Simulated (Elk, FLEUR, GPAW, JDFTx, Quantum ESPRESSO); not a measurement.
BN: energy against volume and a worked fit

Symmetry: F-43m, No. 216, cubic system. The conventional cell has a = 3.626 Å, b = 3.626 Å, c = 3.626 Å, α = 90.00°, β = 90.00°, γ = 90.00°. Around N (site symmetry -43m) lie 4 B at 1.57 Å. Around B (site symmetry -43m) lie 4 N at 1.57 Å.

The cell is a database's computed one, not the measured one.

The cell was scaled at fixed shape and fractions and run with JDFTx, PseudoDojo-SR-LDA-0.4.1-standard with smoothed tails, cutoff 1143 eV; LDA, k mesh 13 × 13 × 13 on the cell of 2 atoms, fermi-dirac occupations of 0.05 eV, no spin polarisation, no spin-orbit coupling. Energies are those that the program minimises, any entropy of the smearing included.

```tsv
V (Å³/atom)	energy over the lowest row (meV/atom)
5.6017	4.41
5.7209	0.00
5.8401	?
5.9593	9.49
6.0785	22.29
6.1977	39.82
6.3168	61.64
```

**Question.** Fit the third-order Birch-Murnaghan form, give V0, B0 and B′, and predict the energy left open.

**Answer.** With y = (V0/V)^(2/3), E = E0 + (9 V0 B0/16) [(y - 1)³ B′ + (y - 1)² (6 - 4y)]. Least squares through the rows shown give V0 = 5.7431 Å³/atom, E0 = -0.11 meV, B0 = 399.9 GPa (1 eV/Å³ = 160.218 GPa) and B′ = 3.60, with a largest miss of 0.01 meV. At V = 5.8401 the form with these constants gives 1.88 meV; the run gave 1.88 meV an atom. Other set-ups at this level, from all their volumes (Å³/atom, GPa): Elk, all-electron APW+lo, large basis: V0 5.742, B0 402.7; FLEUR, all-electron, FLAPW: V0 5.737, B0 403.6; GPAW, the program's PAW data sets (release 1.2.1) made for this functional: V0 5.741, B0 403.3; Quantum ESPRESSO, PseudoDojo 0.4.1 SR LDA standard: V0 5.742, B0 400.5. Measured volume: 5.905 Å³/atom at 300 K (a printed reference work), so the fit lies -2.7 % from it. The runs are for a static lattice.

Wall time of the runs with 2 atoms in the input, where recorded: LDA equation of state in Quantum ESPRESSO, 53 s on one thread of Arm Neoverse V2. The hosts were shared with other jobs, which can slow a run. Quantum ESPRESSO was version 7.5.
